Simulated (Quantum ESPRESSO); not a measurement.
**ZnO under changes of volume**

One of the cells (12.399 Å³/atom); the others are scaled copies at fixed shape and fractional positions:

```xyz
2
Lattice="0.0000 2.3145 2.3145 2.3145 0.0000 2.3145 2.3145 2.3145 0.0000" Properties=species:S:1:pos:R:3 pbc="T T T"
Zn    0.0000    0.0000    0.0000
O     3.4717    3.4717    3.4717
```

Measurements of this composition are mostly on another form, of space group No. 186.

- Program: Quantum ESPRESSO 7.5
- Functional: PBE
- Potentials or basis: SSSP 1.3 efficiency PBE
- Cutoff: 748 eV
- Density cutoff: 5987 eV
- k mesh: 10 × 10 × 10
- Occupations: fermi-dirac, width 0.05 eV
- Spin: no spin polarisation

```csv
volume (Å³/atom),energy over the lowest point (meV/atom),pressure (GPa),gap on the mesh (eV)
11.655,17.59,8.2,0.71
11.903,7.03,4.9,0.69
12.151,1.31,1.9,0.66
12.399,0.00,-0.8,0.63
12.647,?,?,?
12.895,8.75,-5.3,0.57
13.142,18.02,-7.2,0.55
```

Task: What does the run at 12.647 Å³/atom give?

Result: Energy over the lowest point 2.62 meV/atom; pressure -3.2 GPa; gap on the mesh 0.60 eV.

Worked out: A Birch-Murnaghan fit of order 3 (a polynomial in V^(-2/3)) to the other rows has its minimum at 12.35 Å³/atom with B0 = V·E''(V) = 129 GPa and B' = 4.3. It gives 2.61 meV/atom at 12.647 Å³/atom, against the run's 2.62, and -dE/dV = -2.9 GPa, against -3.2. A straight line through the other rows of the gap, of slope -1.39 eV per unit of ln V (its deformation potential), gives 0.60 eV, against the run's 0.60.

Energies are extrapolated to zero smearing.

Timing: 7 timed runs behind this (PBE single point; inputs of 2 atoms) took 19 to 23 s of wall time each (median 20 s), on one thread of Intel Xeon Platinum 8375C (Ice Lake). Launch command: `OMP_NUM_THREADS=1 pw.x -in pw.in > pw.out`. The hosts were shared with other jobs.
